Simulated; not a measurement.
## Structure search for BaS

Theory: DFT PBE, scalar-relativistic, plane waves, PAW. All cells share a 420 eV cutoff and Γ-centred k meshes spaced at most about 0.3 Å⁻¹ (2π included). No spin polarisation.

Formation energies are uncorrected and refer to the elements' standard structures at the same level.

These are static total energies at zero pressure. The comparison covers the computed candidates alone. Kohn–Sham gaps at this level usually fall short of measured ones. The reference form of S is held partly by dispersion forces, which this level lacks.

Invented guesses and database cells were relaxed alike, and ends that match in structure were merged. ΔE counts from the first row. Coordination counts S atoms around Ba (those within 1.25 times the shortest such distance or 1.15 times the sum of covalent radii; a plus sign parts nearer from farther groups). The ends were matched against large subsets of the Crystallography Open Database and the Materials Project, so a missing match doesn't prove that a structure is unreported.

```tsv
#	reached from	type and space group	atoms	Å³/atom	coordination	ΔE (meV/atom)	gap on mesh (eV)	in databases	checks
1	a cell as deposited in COD	rock salt, Fm-3m (No. 225)	2	33.2	Ba 6	0	2.23	COD	-
2	close-packed anion layers stacked AB, changed on relaxing	P6_3/mmc (No. 194)	4	40.0	Ba 5	100	2.56	no match	no imaginary mode on a 2×2×1 q mesh
3	nickel arsenide type (P6_3/mmc)	nickel arsenide, P6_3/mmc (No. 194)	4	33.4	Ba 6	101	2.42	no match	-
4	random cell	tungsten carbide, P-6m2 (No. 187)	2	32.8	Ba 6	137	2.04	no match	no imaginary mode on a 3×3×4 q mesh
5	CrB type (Cmcm)	Cmcm (No. 63)	4	31.2	Ba 5+2	139	2.09	no match	-
6	CuAu (L1_0) type (P4/mmm), changed on relaxing	caesium chloride, Pm-3m (No. 221)	2	28.3	Ba 8	210	1.57	no match	-
7	zinc blende type (F-43m)	zinc blende, F-43m (No. 216)	2	43.5	Ba 4	229	2.75	no match	-
```

The lowest: Space group Fm-3m (No. 225), cubic, a = 6.429 Å. Around Ba lie 6 S at 3.21 Å; S has 6 Ba at 3.21 Å. Its energy over the elements is −2.133 eV/atom. It is a structure that the Crystallography Open Database (COD) lists.

Space group Fm-3m (No. 225). a = 6.429 Å, b = 6.429 Å, c = 6.429 Å, α = 90.00°, β = 90.00°, γ = 90.00°
```json
{"atom": "Ba", "site": "4a", "symmetry": "m-3m", "x": "0.0000", "y": "0.0000", "z": "0.0000"}
{"atom": "S", "site": "4b", "symmetry": "m-3m", "x": "0.5000", "y": "0.0000", "z": "0.0000"}
```

The second: Space group P6_3/mmc (No. 194), hexagonal, a = 5.381 Å, c = 6.384 Å. Ba is surrounded by 5 S at 3.11–3.19 Å; S has 5 Ba at 3.11–3.19 Å. Counting S atoms around Ba, the first has Ba 6 and the second has Ba 5. Shaken at random and relaxed again, row 2 came back. Shaken at random and relaxed again, row 4 came back. Cells without such a test can be saddle points.

```
Ba S
1.0
     5.38132    0.00000    0.00000
    -2.69066    4.66036    0.00000
     0.00000    0.00000    6.38418
Ba S
2 2
Direct
  0.33333 0.66667 0.25000
  0.66667 0.33333 0.75000
  0.33333 0.66667 0.75000
  0.66667 0.33333 0.25000
```

Some types were kept out of the candidates beforehand, so the set may lack a known form.
